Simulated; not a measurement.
Runs of the program on CuPt. It takes space group R-3m (No. 166, trigonal). Conventional cell: a = 2.725 Å, b = 2.725 Å, c = 12.733 Å, α = 90.00°, β = 90.00°, γ = 120.00°. Pt (site symmetry -3m) is surrounded by 6 Cu at 2.64 Å and 6 Pt at 2.72 Å. Cu (site symmetry -3m) is surrounded by 6 Pt at 2.64 Å and 6 Cu at 2.72 Å. The cell comes from a database or a generator and needn't be the stable form of this composition.

| task | level | cell | k mesh | gap on the mesh (eV) | pressure (GPa) | relaxed volume (Å³/atom) |
| --- | --- | --- | --- | --- | --- | --- |
| relaxation of cell and atoms | RPBE+D3(BJ) | relaxed | 11 × 11 × 11 | none | 0.0 | (a) |
| phonons | PBEsol | as given | 8 × 8 × 8 | none | - | - |
| relaxation of cell and atoms | PBEsol+D4 | relaxed | 11 × 11 × 11 | none | 0.0 | 13.17 |
| relaxation of cell and atoms | RPBE+D4 | relaxed | 11 × 11 × 11 | none | 0.0 | 13.44 |

Alike in all rows: potentials or basis built-in PAW; no spin polarisation; cutoff (eV) 420; smearing fermi-dirac 0.05 eV.

Estimate the missing entries.

(a) 11.94.

Caveats: the PAW data sets come from PBE, with cores solved anew for the run's functional, which leaves a small shift of forces and pressure; the plane-wave basis is chosen anew once the cell has moved, so the energies of steps on either side of that aren't comparable (some runs); pairwise dispersion overbinds metals, which lowers pressure and volume (some runs).

A k mesh can miss the band edges, and the runs leave out spin-orbit coupling on Pt.

A gap of «none» marks a metal or a gap under the smearing width.

Runs at the PBE level aren't shown here.

Wall-clock times: RPBE+D4 cell relaxation (2 atoms), 36 s; PBEsol+D4 cell relaxation (2 atoms), 39 s; RPBE+D3(BJ) cell relaxation (2 atoms), 63 s; PBEsol phonon run, 73 s. They ran on 2 threads of Intel Xeon at 2.5 GHz (Skylake/Cascade Lake). Launch command: `dft run input.yaml --threads 2 --pin off --max-ram 5632MiB --backend cpu --events-out ev --progress --plain --runs-dir out`. This isn't a like-for-like benchmark. The hosts were shared, so the times are rough. The program was a development build.
